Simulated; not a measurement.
Steps from a short run of molecular dynamics on a 1×1×1 supercell (7 atoms) of ZnGa2Te4 (I-4), relaxed with r2SCAN; forces from PBE in a plane-wave code, 4×4×4 mesh, Fermi-Dirac smearing of 0.039 eV, a Nosé-Hoover thermostat at fixed volume, set at 450 K. Spin polarisation is off, nuclei are classical, and the run is far too short for thermal averages.

Cell vectors in Å:
```
-3.0085  3.0085  5.9507
 3.0085 -3.0085  5.9507
 3.0085  3.0085 -5.9507
```

Problem. At 4 fs the positions in Å are
```
Zn  -0.012   0.008   0.011
Ga  -0.004   0.009   5.955
Ga   2.995   0.011   2.989
Te   1.587  -1.420   7.529
Te   1.602   1.428  -1.582
Te   1.413   1.573   4.369
Te   1.430   4.421   1.571
```
What are the forces, and how far does the free energy (smearing included) lie above that of step 0, with the atoms on their sites?

Solution. 0.4 meV an atom; forces in eV/Å:
```
Zn   0.072  -0.041  -0.107
Ga   0.052  -0.110  -0.026
Ga   0.145  -0.133  -0.090
Te   0.006   0.177   0.141
Te   0.027  -0.111  -0.064
Te  -0.150   0.265  -0.024
Te  -0.152  -0.049   0.171
```

Problem. At 8 fs the positions in Å are
```
Zn  -0.023   0.017   0.022
Ga  -0.008   0.018   5.959
Ga   2.982   0.021   3.002
Te   1.598  -1.426   7.530
Te   1.610   1.423  -1.588
Te   1.412   1.570   4.364
Te   1.427   4.420   1.566
```
What are the forces, and how far does the free energy (smearing included) lie above that of step 0, with the atoms on their sites?

Solution. 2.6 meV an atom; forces in eV/Å:
```
Zn   0.149  -0.090  -0.219
Ga   0.104  -0.217  -0.057
Ga   0.296  -0.272  -0.186
Te  -0.148   0.262   0.187
Te  -0.043  -0.062  -0.023
Te  -0.209   0.377   0.062
Te  -0.149   0.002   0.236
```

Problem. At 12 fs the positions in Å are
```
Zn  -0.034   0.025   0.032
Ga  -0.012   0.026   5.963
Ga   2.969   0.031   3.015
Te   1.610  -1.431   7.531
Te   1.617   1.418  -1.593
Te   1.411   1.568   4.359
Te   1.424   4.418   1.560
```
What are the forces, and how far does the free energy (smearing included) lie above that of step 0, with the atoms on their sites?

Solution. 6.4 meV an atom; forces in eV/Å:
```
Zn   0.229  -0.149  -0.332
Ga   0.153  -0.318  -0.090
Ga   0.449  -0.413  -0.288
Te  -0.300   0.351   0.241
Te  -0.110  -0.013   0.019
Te  -0.273   0.489   0.151
Te  -0.148   0.052   0.299
```

Problem. At 24 fs the positions in Å are
```
Zn  -0.063   0.046   0.058
Ga  -0.020   0.046   5.973
Ga   2.938   0.055   3.048
Te   1.640  -1.444   7.536
Te   1.639   1.403  -1.609
Te   1.406   1.565   4.346
Te   1.414   4.414   1.547
```
What are the forces, and how far does the free energy (smearing included) lie above that of step 0, with the atoms on their sites?

Solution. 23.7 meV an atom; forces in eV/Å:
```
Zn   0.467  -0.345  -0.655
Ga   0.279  -0.564  -0.184
Ga   0.854  -0.790  -0.571
Te  -0.716   0.617   0.417
Te  -0.284   0.121   0.140
Te  -0.456   0.782   0.397
Te  -0.145   0.178   0.456
```

Problem. At 28 fs the positions in Å are
```
Zn  -0.071   0.052   0.063
Ga  -0.022   0.051   5.976
Ga   2.931   0.059   3.057
Te   1.649  -1.447   7.539
Te   1.645   1.398  -1.614
Te   1.403   1.566   4.343
Te   1.410   4.414   1.543
```
What are the forces, and how far does the free energy (smearing included) lie above that of step 0, with the atoms on their sites?

Solution. 29.6 meV an atom; forces in eV/Å:
```
Zn   0.534  -0.405  -0.743
Ga   0.308  -0.619  -0.206
Ga   0.948  -0.878  -0.641
Te  -0.826   0.693   0.466
Te  -0.329   0.157   0.177
Te  -0.495   0.844   0.455
Te  -0.139   0.207   0.492
```

Problem. At 32 fs the positions in Å are
```
Zn  -0.078   0.057   0.067
Ga  -0.023   0.054   5.978
Ga   2.926   0.062   3.065
Te   1.657  -1.450   7.542
Te   1.652   1.393  -1.619
Te   1.400   1.568   4.340
Te   1.406   4.413   1.540
```
What are the forces, and how far does the free energy (smearing included) lie above that of step 0, with the atoms on their sites?

Solution. 34.4 meV an atom; forces in eV/Å:
```
Zn   0.587  -0.455  -0.814
Ga   0.329  -0.659  -0.221
Ga   1.011  -0.937  -0.691
Te  -0.917   0.756   0.504
Te  -0.366   0.188   0.210
Te  -0.515   0.880   0.495
Te  -0.129   0.228   0.517
```

The PBE dynamics run behind this (7 atoms in its input) took 4.1 min of wall time on 4 threads of Arm Neoverse N1, with a peak memory of 1.1 GiB. Command: `dft run input.yaml --threads 4 --pin off --max-ram 4608MiB --backend cpu --events-out ev --progress --plain --runs-dir out`. The host was shared, so the time is rough. The program was a development build.
